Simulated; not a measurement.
## Relaxing AlAu$_{2}$

Computed with DFT PBE, scalar-relativistic, plane waves, PAW. Run with 420 eV cutoff, 10×10×4 k-mesh, Gaussian smearing of 0.10 eV, no spin polarisation.

What was changed: uniaxial strain along a, with b, c and atoms relaxed: +1.5 %.

Spin–orbit coupling is left out, which can shift energies with elements as heavy as these.

Input:

```yaml
crystal:
  lattice:
    - [3.4195049961, 0.0, 0.0]
    - [0.0, 3.3563368003, 0.0]
    - [0.0, 0.0, 8.8725904707]
  atoms:
    - { symbol: Al, position: [0.0, 0.0, 0.0] }
    - { symbol: Al, position: [0.5, 0.5, 0.5] }
    - { symbol: Au, position: [0.5, 0.5, 0.1558358839] }
    - { symbol: Au, position: [0.0, 0.0, 0.3441641161] }
    - { symbol: Au, position: [0.0, 0.0, 0.6558358839] }
    - { symbol: Au, position: [0.5, 0.5, 0.8441641161] }
basis:
  ecutwfc: 420
kpoints:
  mp_grid: { grid: [10, 10, 4] }
hamiltonian:
  xc: pbe
scf:
  occupations: { method: gaussian, width: 0.1 }
output:
  forces: true
  stress: true
  eigenvalues: true
relax:
  adjacent_minimum: "off"
  f_tol: 0.008
  max_steps: 40
  cell: { stress_tol: 0.05, fix: [a, angles] }
```

F is the free energy. Steps run on the plane waves of an earlier cell, but the last one, and at times one on the way, on a freshly chosen basis, so a repeated geometry can differ a little in energy. The held parts of the cell keep their stress, so P needn't end at zero.

Steps:

```
step F − F(1) (eV) largest force component (eV/Å) V (Å³/atom) P (GPa)
   1         0.0000                           0.058       16.972    -0.84
   2         0.0021                           0.117       16.729     0.98
   3        -0.0023                           0.004       16.876    -0.15
   4        -0.0024                           0.003       16.871    -0.13
   5        -0.0021                           0.003       16.871    -0.13
```

Relaxed structure:

```yaml
crystal:
  lattice:
    - [3.41950, 0.00000, 0.00000]
    - [0.00000, 3.33914, 0.00000]
    - [0.00000, 0.00000, 8.86554]
  atoms:
    - { symbol: Al, position: [0.00000, 0.00000, 0.00000] }
    - { symbol: Al, position: [0.50000, 0.50000, 0.50000] }
    - { symbol: Au, position: [0.50000, 0.50000, 0.15626] }
    - { symbol: Au, position: [0.00000, 0.00000, 0.34374] }
    - { symbol: Au, position: [0.00000, 0.00000, 0.65626] }
    - { symbol: Au, position: [0.50000, 0.50000, 0.84374] }
```

The structure is orthorhombic, space group Immm (No. 71). Conventional cell: a = 3.339 Å, b = 3.420 Å, c = 8.866 Å, α = 90.00°, β = 90.00°, γ = 90.00°. Al (site symmetry mmm) has 10 Au at 2.76 to 3.05 Å as nearest neighbours. Au (site symmetry mm2) is surrounded by 5 Al at 2.76 to 3.05 Å and 5 Au at 2.77 to 2.91 Å.

The run converged. The run took of the order of 120 core-seconds.